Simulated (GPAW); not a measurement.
# HgTe (Coloradoite) (F-43m) in GPAW: further runs

One crystal, HgTe (Coloradoite), is run at these levels: BEEF-vdW, AM05+D4, PBEsol+D4, revTPSS, C09-vdW; tasks: equation of state, band structure.

Program: GPAW 26.7.0. These are calculated values, not measurements. Logs are shortened: lines on timing, memory, paths and dates and some standing lists are left out, and cuts for length are marked. The log counts tension as positive stress, the text compression.

**The experiment to reproduce.**

A printed reference work, monograph reports, for a bulk crystal of HgTe: bulk modulus 43 GPa.

How close the calculation comes is told below.

## Step 1: Starting point

It takes space group F-43m (No. 216, cubic). The conventional cell has a = 6.429 Å, b = 6.429 Å, c = 6.429 Å, α = 90.00°, β = 90.00°, γ = 90.00°. Hg (site symmetry -43m) has 4 Te at 2.78 Å as nearest neighbours. Around Te (site symmetry -43m) lie 4 Hg at 2.78 Å.

## Step 2: Equation of state, BEEF-vdW

run.py reads:

```python
from ase.eos import EquationOfState
from ase.io import Trajectory
from ase.spacegroup import crystal
from ase.units import GPa
from gpaw import GPAW, PW

# Hg 4a
# Te 4c
atoms = crystal(['Hg', 'Te'],
                basis=[[0.0, 0.0, 0.0],
                       [0.25, 0.25, 0.25]],
                spacegroup=216, setting=1,  # F-43m
                cellpar=[6.429, 6.429, 6.429, 90.0, 90.0, 90.0],
                primitive_cell=True)

traj = Trajectory('eos.traj', 'w')
volumes, energies = [], []
for x in [0.94, 0.96, 0.98, 1.0, 1.02, 1.04, 1.06]:
    a = atoms.copy()
    a.set_cell(atoms.cell * x**(1 / 3), scale_atoms=True)
    calc = GPAW(mode=PW(600),
                xc={'name': 'BEEF-vdW', 'backend': 'libvdwxc'},
                kpts={'size': (6, 6, 6), 'gamma': True},
                occupations={'name': 'fermi-dirac', 'width': 0.05},
                nbands=18,
                convergence={'density': 1e-05, 'energy': 1e-05},
                maxiter=150,
                txt=f'eos-{x:.2f}.txt')
    a.calc = calc
    energies.append(a.get_potential_energy(force_consistent=True))
    volumes.append(a.get_volume())
    calc.write(f'eos-{x:.2f}.gpw')
    traj.write(a)
    print(f'{x:.2f} {volumes[-1]:10.4f} A^3 {energies[-1]:14.6f} eV', flush=True)

v0, e0, B = EquationOfState(volumes, energies, eos='birchmurnaghan').fit()
print(f'V0 = {v0:.4f} A^3, E0 = {e0:.6f} eV, B0 = {B / GPa:.2f} GPa')
```

Potentials or basis: GPAW PAW data sets (gpaw-data 1.2.1), pw.

Command:

```sh
$ OMP_NUM_THREADS=1 python run.py
```

Output:

```text
__  _  _
 | _ |_)|_||  |
 |__||  | ||/\| - 26.7.0

Input parameters:
  mode=PW(ecut=600.0),
  convergence={'density': 1e-05, 'energy': 1e-05},
  kpts=MonkhorstPack(size=(6, 6, 6), gamma=True),
  maxiter=150,
  nbands=18,
  occupations=Occupations(name='fermi-dirac', width=0.05),
  xc=XC(name='BEEF-vdW', backend='libvdwxc')

Diagonalizing LCAO Hamiltonian
Converting LCAO to pw mode

            Te

       Hg

Atoms  # Å, Bohr magnetons
|   | symbol |        x |        y |        z |    initial magnetic moments |
|---|--------|----------|----------|----------|-----------------------------|
| 0 |     Hg | 0.000000 | 0.000000 | 0.000000 | ( 0.0000,  0.0000,  0.0000) |
| 1 |     Te | 1.585528 | 1.585528 | 1.585528 | ( 0.0000,  0.0000,  0.0000) |

Unit cell  # Å
| periodic |        x |        y |        z |  lengths |    angles |
|----------|----------|----------|----------|----------|-----------|
|      yes | 0.000000 | 3.171055 | 3.171055 | 4.484550 | 60.000000 |
|      yes | 3.171055 | 0.000000 | 3.171055 | 4.484550 | 60.000000 |
|      yes | 3.171055 | 3.171055 | 0.000000 | 4.484550 | 60.000000 |

Number of symmetries: 24
Symmetry operations  # r_c * U_cc + t_c -> r_c
|    | kind |            matrix            |
|----|------|------------------------------|
|  0 |  E   |  1, 0, 0,  0, 1, 0,  0, 0, 1 |
|  1 |  σ   |  1, 0, 0,  0, 0, 1,  0, 1, 0 |
|  2 |  σ   |  1, 0,-1,  0, 1,-1,  0, 0,-1 |
|  3 |  C3  |  1, 0,-1,  0, 0,-1,  0, 1,-1 |
|  4 |  C3  |  1,-1, 0,  0,-1, 1,  0,-1, 0 |
|  5 |  σ   |  1,-1, 0,  0,-1, 0,  0,-1, 1 |
|  6 |  σ   |  0, 1, 0,  1, 0, 0,  0, 0, 1 |
|  7 |  C3  |  0, 1, 0,  0, 0, 1,  1, 0, 0 |
|  8 |  C2  |  0, 1,-1,  1, 0,-1,  0, 0,-1 |
|  9 |  S4  |  0, 1,-1,  0, 0,-1,  1, 0,-1 |
| 10 |  C3  |  0, 0, 1,  1, 0, 0,  0, 1, 0 |
| 11 |  σ   |  0, 0, 1,  0, 1, 0,  1, 0, 0 |
| 12 |  S4  |  0, 0,-1,  1, 0,-1,  0, 1,-1 |
| 13 |  C3  |  0, 0,-1,  0, 1,-1,  1, 0,-1 |
| 14 |  S4  |  0,-1, 1,  1,-1, 0,  0,-1, 0 |
| 15 |  C2  |  0,-1, 1,  0,-1, 0,  1,-1, 0 |
| 16 |  C3  |  0,-1, 0,  1,-1, 0,  0,-1, 1 |
| 17 |  S4  |  0,-1, 0,  0,-1, 1,  1,-1, 0 |
| 18 |  S4  | -1, 1, 0, -1, 0, 1, -1, 0, 0 |
| 19 |  C3  | -1, 1, 0, -1, 0, 0, -1, 0, 1 |
| 20 |  C3  | -1, 0, 1, -1, 1, 0, -1, 0, 0 |
| 21 |  S4  | -1, 0, 1, -1, 0, 0, -1, 1, 0 |
| 22 |  σ   | -1, 0, 0, -1, 1, 0, -1, 0, 1 |
| 23 |  C2  | -1, 0, 0, -1, 0, 1, -1, 1, 0 |

BZ-sampling:
  Number of BZ points: 216
  Number of IBZ points: 16

  Monkhorst-Pack size: [6, 6, 6]
  Monkhorst-Pack shift: [0.08333333333333333, 0.08333333333333333, 0.08333333333333333]

K-points  # in reciprocal-cell coordinates
|     |                                coordinates |     weight |
|-----|--------------------------------------------|------------|
|   0 | (  0.00000000,   0.00000000,   0.00000000) | 0.00462963 |
|   1 | (  0.16666667,   0.16666667,   0.00000000) | 0.02777778 |
|   2 | (  0.16666667,   0.16666667,   0.16666667) | 0.03703704 |
|   3 | (  0.33333333,   0.16666667,   0.16666667) | 0.05555556 |
|   4 | (  0.33333333,   0.33333333,  -0.33333333) | 0.05555556 |
|   5 | (  0.33333333,   0.33333333,   0.00000000) | 0.02777778 |
|   6 | (  0.33333333,   0.33333333,   0.16666667) | 0.11111111 |
|   7 | (  0.33333333,   0.33333333,   0.33333333) | 0.03703704 |
|   8 | (  0.50000000,   0.33333333,  -0.33333333) | 0.11111111 |
|   9 | (  0.50000000,   0.33333333,  -0.16666667) | 0.05555556 |
| ... |                                            |            |
|  15 | (  0.50000000,   0.50000000,   0.50000000) | 0.01851852 |

Plane wave coefficients: 2158
Cutoff: 600.0 eV

Spin-components: 1 (collinear spins)
Bands:           18
Projectors:      11
Spin-degeneracy: 2
Datatype:        complex128

Parallelization:
  kpt:    1
  domain: 1
  band:   1

Density:
  Valence electrons: 24.0
  Components: 1
  Grid points: [27 27 27]
  Charge: 0.0  # |e|

Potential:
  Grid points: [27 27 27]

species:
  Hg:
    name:    Mercury
    Z:       80.0
    valence: 18
    core:    62
    charge:  0.0  # [|e|]
    compensation charges:
      type: gauss
      rc: 0.41  # [Å]
      lmax: 2
    cutoffs:
      filter: 2.17  # [Å]
      core: 2.06  # [Å]
    projectors
    | kind |    occ | energy [eV] | rcut [Å] |
    |------|--------|-------------|----------|
    |   6s |  2.000 |      -6.783 |    1.307 |
    |   5p |  6.000 |     -66.572 |    1.291 |
    |   6p |  0.000 |      -1.056 |    1.291 |
    |   5d | 10.000 |      -9.891 |    1.302 |
    |    s |        |      20.429 |    1.307 |
    |    d |        |      17.320 |    1.302 |

    Using partial waves for Hg as LCAO basis

  Te:
    name:    Tellurium
    Z:       52.0
    valence: 6
    core:    46
    charge:  0.0  # [|e|]
    compensation charges:
      type: gauss
      rc: 0.36  # [Å]
      lmax: 2
    cutoffs:
      filter: 2.09  # [Å]
      core: 3.17  # [Å]
    projectors
    | kind |    occ | energy [eV] | rcut [Å] |
    |------|--------|-------------|----------|
    |   5s |  2.000 |     -15.089 |    1.180 |
    |   5p |  4.000 |      -5.955 |    1.196 |
    |    s |        |      12.123 |    1.180 |
    |    p |        |      21.256 |    1.196 |
    |    d |        |       0.000 |    1.238 |

    Using partial waves for Te as LCAO basis

Reference energy: -717946.462161  # eV

eigensolver:
  PPCG
  Converge bands: occupied
  niter=2

density mixing:
  MSR1-Mixer
  Pratt-step length: 0.05
  Maximum mixing coefficient: 0.75
  Old densities: 10
  SVD Regularization: 0.005
  Good broyden scale: 1.0
  Trust region scale: 1.0
  Backstep threshold: 4.0
  History deletion threshold: 6.0
  Fourier metric: weight=20.0, sigma=0.015

occupation numbers:
  Fermi-Dirac:
    width: 0.0500  # eV

poisson solver:
  ecut: 4800.0  # eV

xc functional:
  name: vdW-BEEF with libvdwxc
  Mode: serial
  Semilocal: BEEVDW with 2 nearest neighbor stencil
  Corresponding non-local functional: vdW-DF2
  Local blocksize: 54 x 54 x 54
  PAW datasets: PBE

convergence criteria:
- Maximum integral of absolute [dens]ity change: 1e-05 electrons / valence electron
- Maximum [total energy] change in last 3 cyles: 1e-05 eV / valence electron
- Maximum integral of absolute [eigenst]ate change: 4e-08 eV^2 / valence electron
maximum number of iterations: 150

SCF iterations
|iter     | |      energy | eigst |  dens |
|---------|-|-------------|-------|-------|
|iter:   1| | -511.017388 | +0.01 |       |
|iter:   2| | -511.013588 | -1.90 | -1.42 |
|iter:   3| | -511.056599 | -1.80 | -1.46 |
|iter:   4| | -511.061985 | -2.65 | -1.98 |
|iter:   5| | -511.063294 | -3.72 | -2.41 |
|iter:   6| | -511.063663 | -4.18 | -2.75 |
|iter:   7| | -511.063699 | -5.58 | -3.36 |
|iter:   8| | -511.063699c| -6.98 | -4.33 |
|iter:   9| | -511.063699c| -7.95c| -4.77 |
|iter:  10| | -511.063699c| -8.46c| -5.66c|

Converged in 10 steps
Energy contributions relative to reference atoms: (reference = -717946.462161)

Energy contributions:
  Kinetic:          83.349848
  Coulomb:         -74.318054
  Zero:             -1.983236
  External:          0.000000
  Xc:             -518.111786
  Entropy:          -0.000942
  Spinorbit:         0.000000
  ----------------------------
  Free energy:    -511.064170
  Extrapolated:   -511.063699

dipole moment: (-26.373383, -26.373383, -26.373383)  # |e|*Ang

Fermi level: 5.076
Eigenvalues  # (at kpt = [0.000, 0.000, 0.000])
| band index |      eig [eV] | occ [0-2] |
|------------|---------------|-----------|
|          0 |       -59.072 |     2.000 |
|        ... |               |           |
|          5 |        -2.900 |     2.000 |
|          6 |        -2.900 |     2.000 |
|          7 |        -2.364 |     2.000 |
|          8 |        -2.364 |     2.000 |
|          9 |         4.778 |     1.995 |
|         10 |         5.040 |     1.345 |
|         11 |         5.040 |     1.345 |
|         12 |         5.040 |     1.345 |
|         13 |         9.338 |     0.000 |
|         14 |         9.338 |     0.000 |
|         15 |         9.338 |     0.000 |
|         16 |        11.723 |     0.000 |
|         17 |        14.915 |     0.000 |

No gap
No difference between direct/indirect transitions
# Writing to eos-0.96.gpw (mode='')
```

Run time: 2.3 min. Hardware: 1 thread of AMD EPYC 7R43 (Zen 3), shared host; peak memory 0.33 GiB.

What came out:

```yaml
Equilibrium_volume: "38.65 Å³/atom (rough: see the caveat)"
Bulk_modulus: 28 GPa (rough)
```

Energy against volume, from the lowest point:
```
volume (Å³/atom)  energy (meV/atom)
          31.223             165.52
          31.887             124.35
          32.551              89.43
          33.215              60.08
          33.880              35.76
          34.544              15.91
          35.208               0.00
```

Caveat: the minimum lies near or beyond the end of the volumes run; the PAW data sets were made with another functional, which shifts forces and pressure a little.

## Step 3: Equation of state, AM05+D4

run.py reads:

```python
from ase import Atoms
from ase.calculators.mixing import SumCalculator
from ase.eos import EquationOfState
from ase.io import Trajectory
from ase.units import GPa
from dftd4.ase import DFTD4
from gpaw import GPAW, PW, setup_paths

setup_paths.insert(0, '.')

atoms = Atoms(['Hg', 'Te'],
              cell=[[0.0, 3.2145, 3.2145],
                    [3.2145, 0.0, 3.2145],
                    [3.2145, 3.2145, 0.0]],
              scaled_positions=[[0.0, 0.0, 0.0],
                                [0.75, 0.75, 0.75]],
              pbc=True)

traj = Trajectory('eos.traj', 'w')
volumes, energies = [], []
for x in [0.94, 0.96, 0.98, 1.0, 1.02, 1.04, 1.06]:
    a = atoms.copy()
    a.set_cell(atoms.cell * x**(1 / 3), scale_atoms=True)
    calc = GPAW(mode=PW(600),
                xc='AM05',
                kpts={'size': (6, 6, 6), 'gamma': True},
                occupations={'name': 'fermi-dirac', 'width': 0.05},
                nbands=18,
                convergence={'density': 1e-05, 'energy': 1e-05},
                maxiter=150,
                txt=f'eos-{x:.2f}.txt')
    a.calc = SumCalculator([calc, DFTD4(method='am05')])
    energies.append(a.get_potential_energy())
    volumes.append(a.get_volume())
    p = -a.get_stress()[:3].mean() / GPa
    calc.write(f'eos-{x:.2f}.gpw')
    traj.write(a)
    print(f'{x:.2f} {volumes[-1]:10.4f} A^3 {energies[-1]:14.6f} eV {p:9.3f} GPa', flush=True)

v0, e0, B = EquationOfState(volumes, energies, eos='birchmurnaghan').fit()
print(f'V0 = {v0:.4f} A^3, E0 = {e0:.6f} eV, B0 = {B / GPa:.2f} GPa')
```

Potentials or basis: PAW data sets generated in the run's folder for this functional, pw.

Command:

```sh
$ gpaw-setup -f AM05 Hg Te
$ OMP_NUM_THREADS=1 python run.py
```

It took 90 s on 1 thread of Arm Neoverse V2, shared host; peak memory 0.27 GiB.

It converged, with:

```yaml
Equilibrium_volume: 34.12 Å³/atom
Bulk_modulus: 42 GPa
Pressure_derivative_of_the_bulk_modulus: 5.2
```

Energy against volume, from the lowest point:
```
volume (Å³/atom)  energy (meV/atom)
          31.223              38.85
          31.887              21.98
          32.551              10.27
          33.215               3.12
          33.880               0.00
          34.544               0.44
          35.208               4.09
```

Spin-orbit coupling is left out, which matters for the levels of Hg, Te.

## Step 4: Equation of state, PBEsol+D4

run.py, as its differences from that of step 3:

```diff
@@ -1,5 +1,4 @@
-from ase import Atoms
 from ase.calculators.mixing import SumCalculator
 from ase.eos import EquationOfState
-from ase.io import Trajectory
+from ase.io import Trajectory, read
 from ase.units import GPa
@@ -10,9 +9,3 @@
 
-atoms = Atoms(['Hg', 'Te'],
-              cell=[[0.0, 3.2145, 3.2145],
-                    [3.2145, 0.0, 3.2145],
-                    [3.2145, 3.2145, 0.0]],
-              scaled_positions=[[0.0, 0.0, 0.0],
-                                [0.75, 0.75, 0.75]],
-              pbc=True)
+atoms = read('POSCAR')
 
@@ -24,3 +17,3 @@
     calc = GPAW(mode=PW(600),
-                xc='AM05',
+                xc='PBEsol',
                 kpts={'size': (6, 6, 6), 'gamma': True},
@@ -31,3 +24,3 @@
                 txt=f'eos-{x:.2f}.txt')
-    a.calc = SumCalculator([calc, DFTD4(method='am05')])
+    a.calc = SumCalculator([calc, DFTD4(method='pbesol')])
     energies.append(a.get_potential_energy())
```

POSCAR reads:

```
HgTe
1.0
    0.0000000000      3.2145000000      3.2145000000
    3.2145000000      0.0000000000      3.2145000000
    3.2145000000      3.2145000000      0.0000000000
Hg Te
1 1
Direct
    0.0000000000      0.0000000000      0.0000000000
    0.7500000000      0.7500000000      0.7500000000
```

Command:

```sh
$ gpaw-setup -f PBEsol Hg Te
$ OMP_NUM_THREADS=1 python run.py
```

Wall time 87 s (1 thread of Arm Neoverse V2, shared host); peak memory 0.26 GiB.

It converged, with:

```yaml
Equilibrium_volume: 33.74 Å³/atom
Bulk_modulus: 45 GPa
Pressure_derivative_of_the_bulk_modulus: 5.1
```

Energy against volume, from the lowest point:
```csv
volume (Å³/atom),energy (meV/atom)
31.223,31.01
31.887,16.03
32.551,6.25
33.215,1.09
33.880,0.00
34.544,2.50
35.208,8.25
```

Spin-orbit coupling is left out, which matters for the levels of Hg, Te.

[end of part 1 of 2]
